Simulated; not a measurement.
Input for the program (plane-wave DFT, PAW):

```yaml
crystal:
  lattice:
    - [3.5834966522, -0.006830652, 0.01707663]
    - [-0.006830652, 3.5841455642, -0.0019125826]
    - [0.01707663, -0.0019125826, 3.5764269274]
  atoms:
    - { symbol: Li, position: [-0.0592593504, -0.0035721334, -0.0428216809] }
    - { symbol: Mg, position: [0.5592593504, 0.5035721334, 0.5428216809] }
basis:
  ecutwfc: 420
kpoints:
  mp_grid: { grid: [10, 10, 10] }
hamiltonian:
  xc: pbe
scf:
  occupations: { method: gaussian, width: 0.1 }
output:
  forces: true
  stress: true
  eigenvalues: true
```

It can be run as
```bash
dft run input.yaml --threads 1 --pin off --backend cpu --events-out ev --progress --plain --runs-dir out  # memory cap (--max-ram) not shown
```

Method: DFT PBE, scalar-relativistic, plane waves, PAW.

Abridged output (final results; tables in files aren't shown):

```
SCF 1 converged in 6 iterations: F = -2128.367087 eV  dr2 = 2.00e-9
SCF converged after 6 iterations
Free energy (F): -2128.367087 eV
Harris-Foulkes:  -2128.367087 eV  (|F-HF|=4.44e-9)
Internal energy: -2128.364553 eV  (E = F + TS)
E sigma→0 (E₀):  -2128.365820 eV
Entropy (-TS):   -0.002534 eV (-1.267 meV/atom)
Fermi energy:    3.009199 eV
--- Per-component energies (eV) ---
  E_band       = -469.454760
  E_kinetic    = 95.426002
  E_local      = -1906.065382  (includes V_loc(G=0)·N_el)
  E_nonlocal   = 62.683695
  E_hartree    = 684.573992
  E_xc         = -38.061732
  E_vxc        = -49.057537  (∫ρ·V_xc dr)
  E_paw        = -313.840746  (= ΣΔE_a)
  E_vpaw       = -41.587793  (= ΣTr[D̂ρ^β])
  E_aug_tail   = 0.000010  (compensation charges beyond the density's cutoff)
  E_ewald      = -713.080393
  E_smearing   = -0.002534  (= −TS)
--- Forces (eV/Å), atoms counted from 1 ---
  atom   1  Li     0.64958403     0.06178727     0.52682278
  atom   2  Mg    -0.64958585    -0.06178937    -0.52682428
--- Stress (GPa, compression-positive) ---
       -1.877542       0.241885       1.226879
        0.241885      -0.466445       0.161917
        1.226879       0.161917      -1.257069
  P = ⅓ Tr σ = -1.2004 GPa (-12.004 kbar)
--- Band table (eV; the first three rows and the last of 504) ---
  k-point 0: bands = ["-73.1046", "-43.4252", "-39.8633", "-39.8563", "-39.8521", "-2.2272", "7.4726", "7.5948", "7.6955", "8.5078", "8.5266"]
  k-point 1: bands = ["-73.1046", "-43.4251", "-39.8634", "-39.8563", "-39.8523", "-2.1230", "6.2099", "7.5772", "7.7808", "8.6209", "9.8842"]
  k-point 2: bands = ["-73.1046", "-43.4249", "-39.8639", "-39.8562", "-39.8528", "-1.8128", "4.5583", "7.8886", "8.0914", "8.9463", "11.0641"]
  k-point 503: bands = ["-73.1042", "-43.4224", "-39.8668", "-39.8597", "-39.8555", "4.5198", "4.5720", "5.2641", "5.3908", "6.0202", "6.1144"]
```

Self-consistency was reached.

Time and hardware: the PBE single point behind this (2 atoms in its input) needed 17 s of wall time on one thread (processor not recorded). The program was a development build.
